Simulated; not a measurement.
## Re, hcp: geometry optimisation

Method: DFT, PBEsol, plane waves (420 eV) with PAW, scalar-relativistic. The PAW files were generated under PBE, with cores re-solved for the functional.

k-point mesh 13×13×7, Fermi-Dirac smearing 0.1 eV, no spin polarisation. Cell and atoms relax.

Starting structure:

```yaml
crystal:
  lattice:
    - [2.7607987292, 0.0, 0.0]
    - [-1.3803993646, 2.3909218342, 0.0]
    - [0.0, 0.0, 4.4582]
  atoms:
    - { symbol: Re, position: [0.3333333333, 0.6666666667, 0.25] }
    - { symbol: Re, position: [0.6666666667, 0.3333333333, 0.75] }
hamiltonian:
  xc: pbesol
  pseudopotentials:
    kind: paw
    paw:
      Re: "pseudopotentials/Re.paw"
basis:
  ecutwfc: 420
  fft_grid_basis: typed
kpoints:
  mp_grid: { grid: [13, 13, 7], shift: [0, 0, 0] }
magnetization:
  spin_polarized: false
scf:
  occupations: { method: fermi_dirac, width: 0.1 }
relax:
  max_steps: 60
  f_tol: 0.01
  cell: {}
```

**Question.** What cell does the relaxation end in?

**Answer.** P6_3/mmc with a = 2.752 Å, c = 4.438 Å (c/a = 1.612); 14.56 Å³ per atom against 14.71 at the start (-1.1 %).

**Question.** How much energy does the relaxation gain?

**Answer.** 2.1 meV per atom.

Cost: the PBEsol relaxation behind this (2 atoms in its input) needed 16 s on one thread (processor not recorded). The program was a development build.
